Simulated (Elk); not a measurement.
## LuP with the speed of light scaled

```
CELL_PARAMETERS angstrom
0.00000 2.76186 2.76186
2.76186 0.00000 2.76186
2.76186 2.76186 0.00000
ATOMIC_POSITIONS crystal
Lu 0.00000 0.00000 0.00000
P 0.50000 0.50000 0.50000
```

The cell is Materials Project entry mp-10192, used as a structure alone.

All numbers are LDA results (scalar-relativistic) from Elk 11.2.3 (with local patches), with a Γ-centred 10×10×10 k mesh, Fermi–Dirac smearing of 0.054 eV, R·Kmax = 7.5, lmax = 8, sphere radii Lu 2.77, P 2.18 bohr, no spin polarisation. Methods: all-electron APW+lo with Dirac cores.

Spin–orbit coupling is left out of the bands (the Dirac cores keep it), which matters for the heavy atoms. Elk's basis wasn't converged run by run.

The speed of light is multiplied by the factor in the first column at a fixed cell: 100 is the non-relativistic limit, and factors under 1 make relativity stronger than in nature. Core levels are depths below the Fermi level (valence top where gapped); d and s states are counted within 12 eV under the Fermi level.

```json
{"c/c0": "0.9", "N(EF), interpolated DOS (states/eV/atom)": "0.09", "Lu 4s (eV)": "500.5", "Lu 4p splitting (eV)": "71.04", "centre of filled d (eV)": "-2.65", "filled s in the sphere (e)": "0.28", "sphere electrons − Z, Lu": "-1.713"}
{"c/c0": "1", "N(EF), interpolated DOS (states/eV/atom)": "0.09", "Lu 4s (eV)": "478.5", "Lu 4p splitting (eV)": "54.40", "centre of filled d (eV)": "-2.61", "filled s in the sphere (e)": "0.25", "sphere electrons − Z, Lu": "-1.712"}
{"c/c0": "1.3", "N(EF), interpolated DOS (states/eV/atom)": "0.09", "Lu 4s (eV)": "444.8", "Lu 4p splitting (eV)": "29.37", "centre of filled d (eV)": "-2.55", "filled s in the sphere (e)": "0.22", "sphere electrons − Z, Lu": "-1.708"}
{"c/c0": "1.5", "N(EF), interpolated DOS (states/eV/atom)": "0.09", "Lu 4s (eV)": "433.8", "Lu 4p splitting (eV)": "?", "centre of filled d (eV)": "-2.53", "filled s in the sphere (e)": "0.21", "sphere electrons − Z, Lu": "-1.705"}
{"c/c0": "100", "N(EF), interpolated DOS (states/eV/atom)": "0.09", "Lu 4s (eV)": "404.0", "Lu 4p splitting (eV)": "0.00", "centre of filled d (eV)": "-2.46", "filled s in the sphere (e)": "0.18", "sphere electrons − Z, Lu": "-1.695"}
```

Problem. What belongs in the row "1.5", column "Lu 4p splitting (eV)"?

Solution. 21.38.

Problem. How does the Lu 4p splitting scale with c?

Solution. From c/c0 = 0.9 to 1.5 it falls from 71.04 to 21.38 eV, a power of c^-2.35. First-order theory gives c^−2; the excess comes from higher orders in (Z/c)², which pull the p1/2 state in.

Time and hardware: 5 timed runs behind this (inputs of 2 atoms) needed 20 to 22 s of wall time each (median 21 s), on one thread of Intel Xeon 6975P-C (Granite Rapids). Launch command: `OMP_NUM_THREADS=1 elk`. The hosts were shared, so the times are rough.
